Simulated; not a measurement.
Molecular dynamics on a 1×1×1 supercell (3 atoms) of K2Se (Fm-3m), relaxed with r2SCAN. Forces come from PBEsol: a Nosé-Hoover thermostat at fixed volume, 600 K, steps of 3 fs. Spin polarisation is off, nuclei are classical, and the run is far too short for thermal averages.

```yaml
crystal:
  lattice:
    - [0.0, 3.8404792982, 3.8404792982]
    - [3.8404792982, 0.0, 3.8404792982]
    - [3.8404792982, 3.8404792982, 0.0]
  atoms:
    - { symbol: K, position: [0.25, 0.25, 0.25] }
    - { symbol: K, position: [0.75, 0.75, 0.75] }
    - { symbol: Se, position: [0.0, 0.0, 0.0] }
kpoints:
  mp_grid: { grid: [4, 4, 4] }
hamiltonian:
  xc: pbesol
scf:
  occupations: { method: fermi_dirac, width: 0.052 }
md:
  ensemble: nvt_nose_hoover
  temperature: 600
  timestep: 3.0
  n_steps: 20
  initial_velocities: maxwell_boltzmann
  seed: 7446
```

Command: `dft run input.yaml --threads 4 --pin off --max-ram 3686MiB --backend cpu --events-out ev --progress --plain --runs-dir out`. Wall time 28 s on 4 threads of Arm Neoverse V1 (shared host); peak host memory 0.45 GiB.

Q: How do temperature and energy develop?

A: The temperature goes from 600 K to 39 K in 60 fs. The thermostat hasn't had time to restore it. The atoms start on their lattice sites with kinetic energy alone, so much of it first passes into potential energy. 
```
step  t (fs)  T (K)  free energy F from step 0 (meV/atom)  kinetic energy (meV/atom)  largest force (eV/Å)
   0       0    600                                   0.0                       51.7                  0.00
   1       3    597                                   0.2                       51.5                  0.04
   2       6    590                                   0.9                       50.8                  0.08
   3       9    577                                   2.0                       49.7                  0.13
   4      12    559                                   3.5                       48.2                  0.17
   5      15    537                                   5.5                       46.3                  0.22
   6      18    510                                   7.8                       44.0                  0.26
   7      21    480                                  10.4                       41.3                  0.31
   8      24    446                                  13.4                       38.4                  0.35
   9      27    409                                  16.6                       35.2                  0.40
  10      30    370                                  20.1                       31.9                  0.44
  11      33    330                                  23.6                       28.4                  0.48
  12      36    289                                  27.2                       24.9                  0.52
  13      39    249                                  30.9                       21.4                  0.56
  14      42    209                                  34.4                       18.0                  0.59
  15      45    171                                  37.7                       14.8                  0.63
  16      48    137                                  40.9                       11.8                  0.66
  17      51    105                                  43.7                        9.1                  0.68
  18      54     78                                  46.1                        6.7                  0.70
  19      57     56                                  48.1                        4.8                  0.71
  20      60     39                                  49.6                        3.3                  0.72
```

Positions (Å) and forces (eV/Å) at step 20:
```
K    1.923   1.930   2.125     0.021   0.060  -0.378
K    5.979   5.841   5.761    -0.471  -0.275  -0.146
Se  -0.109  -0.045  -0.101     0.450   0.215   0.524
```
